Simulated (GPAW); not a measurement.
# Bi (Im-3m) in GPAW: a series of runs, part 2 of 2

GPAW 26.7.0. The steps go on from the part before.

**4. Equation of state, PBE+D3(BJ)**

Contents of run.py:

```python
from ase import Atoms
from ase.calculators.mixing import SumCalculator
from ase.eos import EquationOfState
from ase.io import Trajectory
from ase.units import GPa
from dftd3.ase import DFTD3
from gpaw import GPAW, PW

atoms = Atoms(['Bi'],
              cell=[[-1.9814305318, 1.9814305318, 1.9814305318],
                    [1.9814305318, -1.9814305318, 1.9814305318],
                    [1.9814305318, 1.9814305318, -1.9814305318]],
              scaled_positions=[[0.0, 0.0, 0.0]],
              pbc=True)

traj = Trajectory('eos.traj', 'w')
volumes, energies = [], []
for x in [0.94, 0.96, 0.98, 1.0, 1.02, 1.04, 1.06]:
    a = atoms.copy()
    a.set_cell(atoms.cell * x**(1 / 3), scale_atoms=True)
    calc = GPAW(mode=PW(600),
                xc='PBE',
                kpts={'size': (9, 9, 9), 'gamma': True},
                occupations={'name': 'fermi-dirac', 'width': 0.05},
                nbands=15,
                convergence={'density': 1e-05, 'energy': 1e-05},
                maxiter=150,
                txt=f'eos-{x:.2f}.txt')
    a.calc = SumCalculator([calc, DFTD3(method='pbe', damping='d3bj')])
    energies.append(a.get_potential_energy())
    volumes.append(a.get_volume())
    p = -a.get_stress()[:3].mean() / GPa
    calc.write(f'eos-{x:.2f}.gpw')
    traj.write(a)
    print(f'{x:.2f} {volumes[-1]:10.4f} A^3 {energies[-1]:14.6f} eV {p:9.3f} GPa', flush=True)

v0, e0, B = EquationOfState(volumes, energies, eos='birchmurnaghan').fit()
print(f'V0 = {v0:.4f} A^3, E0 = {e0:.6f} eV, B0 = {B / GPa:.2f} GPa')
```

Potentials or basis: GPAW PAW data sets (gpaw-data 1.2.1), pw.

Command:

```sh
> OMP_NUM_THREADS=1 python run.py
```

The log of the run:

```text
__  _  _
 | _ |_)|_||  |
 |__||  | ||/\| - 26.7.0

Input parameters:
  mode=PW(ecut=600.0),
  convergence={'density': 1e-05, 'energy': 1e-05},
  kpts=MonkhorstPack(size=(9, 9, 9), gamma=True),
  maxiter=150,
  nbands=15,
  occupations=Occupations(name='fermi-dirac', width=0.05),
  xc=XC(name='PBE')

Diagonalizing LCAO Hamiltonian
Converting LCAO to pw mode

       Bi

Atoms  # Å, Bohr magnetons
|   | symbol |        x |        y |        z |    initial magnetic moments |
|---|--------|----------|----------|----------|-----------------------------|
| 0 |     Bi | 0.000000 | 0.000000 | 0.000000 | ( 0.0000,  0.0000,  0.0000) |

Unit cell  # Å
| periodic |         x |         y |         z |  lengths |     angles |
|----------|-----------|-----------|-----------|----------|------------|
|      yes | -1.940982 |  1.940982 |  1.940982 | 3.361879 | 109.471221 |
|      yes |  1.940982 | -1.940982 |  1.940982 | 3.361879 | 109.471221 |
|      yes |  1.940982 |  1.940982 | -1.940982 | 3.361879 | 109.471221 |

Number of symmetries: 48
Symmetry operations  # r_c * U_cc + t_c -> r_c
|    | kind |            matrix            |
|----|------|------------------------------|
|  0 |  σ   |  1, 1, 1,  0, 0,-1,  0,-1, 0 |
|  1 |  C4  |  1, 1, 1,  0, 0,-1, -1, 0, 0 |
|  2 |  C2  |  1, 1, 1,  0,-1, 0,  0, 0,-1 |
|  3 |  S6  |  1, 1, 1,  0,-1, 0, -1, 0, 0 |
|  4 |  S6  |  1, 1, 1, -1, 0, 0,  0, 0,-1 |
|  5 |  C4  |  1, 1, 1, -1, 0, 0,  0,-1, 0 |
|  6 |  E   |  1, 0, 0,  0, 1, 0,  0, 0, 1 |
|  7 |  σ   |  1, 0, 0,  0, 1, 0, -1,-1,-1 |
|  8 |  σ   |  1, 0, 0,  0, 0, 1,  0, 1, 0 |
|  9 |  C3  |  1, 0, 0,  0, 0, 1, -1,-1,-1 |
| 10 |  C3  |  1, 0, 0, -1,-1,-1,  0, 1, 0 |
| 11 |  σ   |  1, 0, 0, -1,-1,-1,  0, 0, 1 |
| 12 |  σ   |  0, 1, 0,  1, 0, 0,  0, 0, 1 |
| 13 |  C2  |  0, 1, 0,  1, 0, 0, -1,-1,-1 |
| 14 |  C3  |  0, 1, 0,  0, 0, 1,  1, 0, 0 |
| 15 |  S4  |  0, 1, 0,  0, 0, 1, -1,-1,-1 |
| 16 |  S4  |  0, 1, 0, -1,-1,-1,  1, 0, 0 |
| 17 |  C3  |  0, 1, 0, -1,-1,-1,  0, 0, 1 |
| 18 |  C3  |  0, 0, 1,  1, 0, 0,  0, 1, 0 |
| 19 |  S4  |  0, 0, 1,  1, 0, 0, -1,-1,-1 |
| 20 |  σ   |  0, 0, 1,  0, 1, 0,  1, 0, 0 |
| 21 |  C3  |  0, 0, 1,  0, 1, 0, -1,-1,-1 |
| 22 |  C2  |  0, 0, 1, -1,-1,-1,  1, 0, 0 |
| 23 |  S4  |  0, 0, 1, -1,-1,-1,  0, 1, 0 |
| 24 |  C4  |  0, 0,-1,  1, 1, 1,  0,-1, 0 |
| 25 |  σ   |  0, 0,-1,  1, 1, 1, -1, 0, 0 |
| 26 |  S6  |  0, 0,-1,  0,-1, 0,  1, 1, 1 |
| 27 |  C2  |  0, 0,-1,  0,-1, 0, -1, 0, 0 |
| 28 |  C4  |  0, 0,-1, -1, 0, 0,  1, 1, 1 |
| 29 |  S6  |  0, 0,-1, -1, 0, 0,  0,-1, 0 |
| 30 |  S6  |  0,-1, 0,  1, 1, 1,  0, 0,-1 |
| 31 |  C4  |  0,-1, 0,  1, 1, 1, -1, 0, 0 |
| 32 |  C4  |  0,-1, 0,  0, 0,-1,  1, 1, 1 |
| 33 |  S6  |  0,-1, 0,  0, 0,-1, -1, 0, 0 |
| 34 |  σ   |  0,-1, 0, -1, 0, 0,  1, 1, 1 |
| 35 |  C2  |  0,-1, 0, -1, 0, 0,  0, 0,-1 |
| 36 |  C2  | -1, 0, 0,  1, 1, 1,  0, 0,-1 |
| 37 |  S6  | -1, 0, 0,  1, 1, 1,  0,-1, 0 |
| 38 |  S6  | -1, 0, 0,  0, 0,-1,  1, 1, 1 |
| 39 |  C2  | -1, 0, 0,  0, 0,-1,  0,-1, 0 |
| 40 |  C2  | -1, 0, 0,  0,-1, 0,  1, 1, 1 |
| 41 |  i   | -1, 0, 0,  0,-1, 0,  0, 0,-1 |
| 42 |  S4  | -1,-1,-1,  1, 0, 0,  0, 1, 0 |
| 43 |  C3  | -1,-1,-1,  1, 0, 0,  0, 0, 1 |
| 44 |  C3  | -1,-1,-1,  0, 1, 0,  1, 0, 0 |
| 45 |  σ   | -1,-1,-1,  0, 1, 0,  0, 0, 1 |
| 46 |  S4  | -1,-1,-1,  0, 0, 1,  1, 0, 0 |
| 47 |  C2  | -1,-1,-1,  0, 0, 1,  0, 1, 0 |

BZ-sampling:
  Number of BZ points: 729
  Number of IBZ points: 35

  Monkhorst-Pack size: [9, 9, 9]
  Monkhorst-Pack shift: [0, 0, 0]

K-points  # in reciprocal-cell coordinates
|     |                                coordinates |     weight |
|-----|--------------------------------------------|------------|
|   0 | (  0.00000000,   0.00000000,   0.00000000) | 0.00137174 |
|   1 | (  0.11111111,   0.00000000,   0.00000000) | 0.01646091 |
|   2 | (  0.11111111,   0.11111111,  -0.11111111) | 0.00823045 |
|   3 | (  0.22222222,   0.00000000,  -0.11111111) | 0.03292181 |
|   4 | (  0.22222222,   0.00000000,   0.00000000) | 0.01646091 |
|   5 | (  0.22222222,   0.11111111,  -0.11111111) | 0.03292181 |
|   6 | (  0.22222222,   0.22222222,  -0.22222222) | 0.00823045 |
|   7 | (  0.33333333,  -0.11111111,  -0.11111111) | 0.01097394 |
|   8 | (  0.33333333,   0.00000000,  -0.11111111) | 0.06584362 |
|   9 | (  0.33333333,   0.00000000,   0.00000000) | 0.01646091 |
| ... |                                            |            |
|  34 | (  0.44444444,   0.44444444,   0.44444444) | 0.01097394 |

Plane wave coefficients: 984
Cutoff: 600.0 eV

Spin-components: 1 (collinear spins)
Bands:           15
Projectors:      6
Spin-degeneracy: 2
Datatype:        complex128

Parallelization:
  kpt:    1
  domain: 1
  band:   1

Density:
  Valence electrons: 15.0
  Components: 1
  Grid points: [20 20 20]
  Charge: 0.0  # |e|

Potential:
  Grid points: [20 20 20]

species:
  Bi:
    name:    Bismuth
    Z:       83.0
    valence: 15
    core:    68
    charge:  0.0  # [|e|]
    compensation charges:
      type: gauss
      rc: 0.38  # [Å]
      lmax: 2
    cutoffs:
      filter: 2.23  # [Å]
      core: 2.33  # [Å]
    projectors
    | kind |    occ | energy [eV] | rcut [Å] |
    |------|--------|-------------|----------|
    |   6s |  2.000 |     -14.385 |    1.286 |
    |   6p |  3.000 |      -4.580 |    1.275 |
    |   5d | 10.000 |     -27.119 |    1.349 |
    |    s |        |      12.827 |    1.286 |
    |    p |        |      22.631 |    1.275 |
    |    d |        |       0.093 |    1.349 |

    Using partial waves for Bi as LCAO basis

Reference energy: -584848.382953  # eV

eigensolver:
  PPCG
  Converge bands: occupied
  niter=2

density mixing:
  MSR1-Mixer
  Pratt-step length: 0.05
  Maximum mixing coefficient: 0.75
  Old densities: 10
  SVD Regularization: 0.005
  Good broyden scale: 1.0
  Trust region scale: 1.0
  Backstep threshold: 4.0
  History deletion threshold: 6.0
  Fourier metric: weight=20.0, sigma=0.015

occupation numbers:
  Fermi-Dirac:
    width: 0.0500  # eV

poisson solver:
  ecut: 4800.0  # eV

xc functional:
  name: PBE with 2 nearest neighbor stencil

convergence criteria:
- Maximum integral of absolute [dens]ity change: 1e-05 electrons / valence electron
- Maximum [total energy] change in last 3 cyles: 1e-05 eV / valence electron
- Maximum integral of absolute [eigenst]ate change: 4e-08 eV^2 / valence electron
maximum number of iterations: 150

SCF iterations
|iter     | |      energy | eigst |  dens |
|---------|-|-------------|-------|-------|
|iter:   1| |   -4.516099 | -0.40 |       |
|iter:   2| |   -4.518297 | -2.90 | -1.83 |
|iter:   3| |   -4.522494 | -3.27 | -1.86 |
|iter:   4| |   -4.524776 | -3.78 | -2.22 |
|iter:   5| |   -4.525288 | -4.24 | -2.63 |
|iter:   6| |   -4.525282 | -6.87 | -3.49 |
|iter:   7| |   -4.525283c| -7.52c| -4.06 |
|iter:   8| |   -4.525283c| -7.73c| -5.10c|

Converged in 8 steps
Energy contributions relative to reference atoms: (reference = -584848.382953)

Energy contributions:
  Kinetic:          19.348543
  Coulomb:         -17.364164
  Zero:             -1.486801
  External:          0.000000
  Xc:               -5.020271
  Entropy:          -0.005178
  Spinorbit:         0.000000
  ----------------------------
  Free energy:      -4.527871
  Extrapolated:     -4.525283

dipole moment: (-7.555164, -7.555164, -7.555164)  # |e|*Ang

Fermi level: 8.546
Eigenvalues  # (at kpt = [0.000, 0.000, 0.000])
| band index |      eig [eV] | occ [0-2] |
|------------|---------------|-----------|
|          0 |       -14.859 |     2.000 |
|          1 |       -14.859 |     2.000 |
|          2 |       -14.859 |     2.000 |
|          3 |       -14.703 |     2.000 |
|          4 |       -14.703 |     2.000 |
|          5 |        -5.446 |     2.000 |
|          6 |        13.995 |     0.000 |
|          7 |        13.995 |     0.000 |
|          8 |        13.995 |     0.000 |
|          9 |        18.525 |     0.000 |
|         10 |        19.016 |     0.000 |
|         11 |        19.016 |     0.000 |
|         12 |        19.016 |     0.000 |
|         13 |        20.476 |     0.000 |
|         14 |        20.476 |     0.000 |

No gap
No difference between direct/indirect transitions

Stress tensor  # eV/Ang^3
|         x |         y |         z |
|-----------|-----------|-----------|
| -0.029114 |  0.000000 | -0.000000 |
|  0.000000 | -0.029114 | -0.000000 |
| -0.000000 | -0.000000 | -0.029114 |

# Writing to eos-0.94.gpw (mode='')
```

What came out:

- Equilibrium volume: 30.10 Å³/atom
- Bulk modulus: 58 GPa
- Pressure derivative of the bulk modulus: 4.1 (rough: it moves with the points fitted)

Energy against volume, from the lowest point:
| volume (Å³/atom) | energy (meV/atom) |
| --- | --- |
| 29.250 | 4.26 |
| 29.872 | 0.00 |
| 30.495 | 0.52 |
| 31.117 | 5.46 |
| 31.739 | 14.35 |
| 32.362 | 26.80 |
| 32.984 | 42.37 |

Caveat: spin-orbit coupling is left out, which moves the levels of the heavy elements.

**5. Band structure, LDA**

Contents of run.py:

```python
from ase.dft.bandgap import bandgap
from ase.io import write
from ase.spacegroup import crystal
from ase.units import GPa
from gpaw import GPAW, PW

# Bi 2a
atoms = crystal(['Bi'],
                basis=[[0.0, 0.0, 0.0]],
                spacegroup=229, setting=1,  # Im-3m
                cellpar=[3.96286106, 3.96286106, 3.96286106, 90.0, 90.0, 90.0],
                primitive_cell=True)

calc = GPAW(mode=PW(800),
            xc='LDA',
            kpts={'size': (9, 9, 9), 'gamma': True},
            occupations={'name': 'fermi-dirac', 'width': 0.05},
            setups='hgh',
            nbands=-8,
            convergence={'density': 1e-05, 'energy': 1e-05},
            maxiter=150,
            txt='gpaw.txt')
atoms.calc = calc
energy = atoms.get_potential_energy()
forces = atoms.get_forces()
stress = atoms.get_stress()
calc.write('gs.gpw')
write('result.traj', atoms)
print(f'Energy: {energy:.6f} eV')
print('Forces (eV/A):')
print(forces.round(4))
print('Stress (GPa):', (stress / GPa).round(3))
print('Fermi level:', round(calc.get_fermi_level(), 4), 'eV')
print(f'Gap: {bandgap(calc)[0]:.4f} eV, direct: {bandgap(calc, direct=True)[0]:.4f} eV')

path = atoms.cell.bandpath('GHNGPH,PN', npoints=60, eps=1e-4)
bs_calc = calc.fixed_density(kpts=path, symmetry='off', nbands=-17,
                             convergence={'bands': 'CBM+6.0', 'eigenstates': 1e-6}, txt='bands.txt')
bs = bs_calc.band_structure()
bs.write('bs.json')
print(f'Gap on the path: {bandgap(bs_calc)[0]:.4f} eV')
```

Potentials or basis: HGH pseudopotentials, pw.

Command:

```sh
> OMP_NUM_THREADS=1 python run.py
```

Results (log left out):

- Free energy: -152.9037 eV
- Pressure: -3.4 GPa
- Band gap along the path: none (metal or under the smearing width)

Levels at the corners of the path, in eV from the Fermi level:
```
point  band 1  band 2  band 3  band 4  band 5
    Γ  -13.53    4.99    4.99    4.99    9.24
    H   -8.42   -1.79   -1.79   -1.79    3.61
    N  -10.54   -5.06    1.57    3.52    6.06
    Γ  -13.53    4.99    4.99    4.99    9.24
    P   -9.98   -2.36   -2.36   -2.36   14.99
    H   -8.42   -1.79   -1.79   -1.79    3.61
    P   -9.98   -2.36   -2.36   -2.36   14.99
    N  -10.54   -5.06    1.57    3.52    6.06
```

Caveat: spin-orbit coupling is left out, which moves the levels of the heavy elements; HGH potentials are hard and often keep d shells in the core, so these values are rough.

**6. Equation of state, TPSS**

Contents of run.py:

```python
import spglib
from ase import Atoms
from ase.eos import EquationOfState
from ase.io import Trajectory, read
from ase.units import GPa
from gpaw import GPAW, PW

atoms = read('Bi.cif')
cell, positions, numbers = spglib.find_primitive(
    (atoms.cell[:], atoms.get_scaled_positions(), atoms.numbers), symprec=1e-4)
atoms = Atoms(numbers, cell=cell, scaled_positions=positions, pbc=True)

traj = Trajectory('eos.traj', 'w')
volumes, energies = [], []
for x in [0.94, 0.96, 0.98, 1.0, 1.02, 1.04, 1.06]:
    a = atoms.copy()
    a.set_cell(atoms.cell * x**(1 / 3), scale_atoms=True)
    calc = GPAW(mode=PW(600),
                xc='MGGA_X_TPSS+MGGA_C_TPSS',
                kpts={'size': (9, 9, 9), 'gamma': True},
                occupations={'name': 'fermi-dirac', 'width': 0.05},
                nbands=15,
                convergence={'density': 1e-05, 'energy': 1e-05},
                eigensolver='davidson',
                maxiter=150,
                txt=f'eos-{x:.2f}.txt')
    a.calc = calc
    energies.append(a.get_potential_energy(force_consistent=True))
    volumes.append(a.get_volume())
    p = -a.get_stress()[:3].mean() / GPa
    calc.write(f'eos-{x:.2f}.gpw')
    traj.write(a)
    print(f'{x:.2f} {volumes[-1]:10.4f} A^3 {energies[-1]:14.6f} eV {p:9.3f} GPa', flush=True)

v0, e0, B = EquationOfState(volumes, energies, eos='birchmurnaghan').fit()
print(f'V0 = {v0:.4f} A^3, E0 = {e0:.6f} eV, B0 = {B / GPa:.2f} GPa')
```

Contents of Bi.cif:

```cif
data_Bi
_cell_length_a 3.96286106
_cell_length_b 3.96286106
_cell_length_c 3.96286106
_cell_angle_alpha 90.00000000
_cell_angle_beta 90.00000000
_cell_angle_gamma 90.00000000
_space_group_name_H-M_alt 'Im-3m'
_space_group_name_Hall '-I 4 2 3'
_space_group_IT_number 229
loop_
_space_group_symop_operation_xyz
'x,y,z'
'-x,-y,-z'
'-y,x,z'
'y,-x,-z'
'-x,-y,z'
'x,y,-z'
'y,-x,z'
'-y,x,-z'
'x,-y,-z'
'-x,y,z'
'-y,-x,-z'
'y,x,z'
'-x,y,-z'
'x,-y,z'
'y,x,-z'
'-y,-x,z'
'z,x,y'
'-z,-x,-y'
'z,-y,x'
'-z,y,-x'
'z,-x,-y'
'-z,x,y'
'z,y,-x'
'-z,-y,x'
'-z,x,-y'
'z,-x,y'
'-z,-y,-x'
'z,y,x'
'-z,-x,y'
'z,x,-y'
'-z,y,x'
'z,-y,-x'
'y,z,x'
'-y,-z,-x'
'x,z,-y'
'-x,-z,y'
'-y,z,-x'
'y,-z,x'
'-x,z,y'
'x,-z,-y'
'-y,-z,x'
'y,z,-x'
'-x,-z,-y'
'x,z,y'
'y,-z,-x'
'-y,z,x'
'x,-z,y'
'-x,z,-y'
'x+1/2,y+1/2,z+1/2'
'-x+1/2,-y+1/2,-z+1/2'
'-y+1/2,x+1/2,z+1/2'
'y+1/2,-x+1/2,-z+1/2'
'-x+1/2,-y+1/2,z+1/2'
'x+1/2,y+1/2,-z+1/2'
'y+1/2,-x+1/2,z+1/2'
'-y+1/2,x+1/2,-z+1/2'
'x+1/2,-y+1/2,-z+1/2'
'-x+1/2,y+1/2,z+1/2'
'-y+1/2,-x+1/2,-z+1/2'
'y+1/2,x+1/2,z+1/2'
'-x+1/2,y+1/2,-z+1/2'
'x+1/2,-y+1/2,z+1/2'
'y+1/2,x+1/2,-z+1/2'
'-y+1/2,-x+1/2,z+1/2'
'z+1/2,x+1/2,y+1/2'
'-z+1/2,-x+1/2,-y+1/2'
'z+1/2,-y+1/2,x+1/2'
'-z+1/2,y+1/2,-x+1/2'
'z+1/2,-x+1/2,-y+1/2'
'-z+1/2,x+1/2,y+1/2'
'z+1/2,y+1/2,-x+1/2'
'-z+1/2,-y+1/2,x+1/2'
'-z+1/2,x+1/2,-y+1/2'
'z+1/2,-x+1/2,y+1/2'
'-z+1/2,-y+1/2,-x+1/2'
'z+1/2,y+1/2,x+1/2'
'-z+1/2,-x+1/2,y+1/2'
'z+1/2,x+1/2,-y+1/2'
'-z+1/2,y+1/2,x+1/2'
'z+1/2,-y+1/2,-x+1/2'
'y+1/2,z+1/2,x+1/2'
'-y+1/2,-z+1/2,-x+1/2'
'x+1/2,z+1/2,-y+1/2'
'-x+1/2,-z+1/2,y+1/2'
'-y+1/2,z+1/2,-x+1/2'
'y+1/2,-z+1/2,x+1/2'
'-x+1/2,z+1/2,y+1/2'
'x+1/2,-z+1/2,-y+1/2'
'-y+1/2,-z+1/2,x+1/2'
'y+1/2,z+1/2,-x+1/2'
'-x+1/2,-z+1/2,-y+1/2'
'x+1/2,z+1/2,y+1/2'
'y+1/2,-z+1/2,-x+1/2'
'-y+1/2,z+1/2,x+1/2'
'x+1/2,-z+1/2,y+1/2'
'-x+1/2,z+1/2,-y+1/2'
loop_
_atom_site_label
_atom_site_type_symbol
_atom_site_symmetry_multiplicity
_atom_site_Wyckoff_symbol
_atom_site_fract_x
_atom_site_fract_y
_atom_site_fract_z
_atom_site_occupancy
Bi1 Bi 2 a 0.0000000000 0.0000000000 0.0000000000 1
```

Potentials or basis: GPAW PAW data sets (gpaw-data 1.2.1), pw.

Command:

```sh
> OMP_NUM_THREADS=1 python run.py
```

Hardware: 1 thread of Arm Neoverse V2, shared host.

It converged, with:

| Property | Result |
| --- | --- |
| Equilibrium volume | 30.87 Å³/atom (rough: see the caveat) |
| Bulk modulus | 56 GPa (rough) |

Energy against volume, from the lowest point:
| volume (Å³/atom) | energy (meV/atom) |
| --- | --- |
| 29.250 | 15.85 |
| 29.872 | 5.62 |
| 30.495 | 0.47 |
| 31.117 | 0.00 |
| 31.739 | 3.79 |
| 32.362 | 11.39 |
| 32.984 | 22.38 |

Caveat: the PAW data sets were made with another functional, which shifts forces and pressure a little; spin-orbit coupling is left out, which moves the levels of the heavy elements.
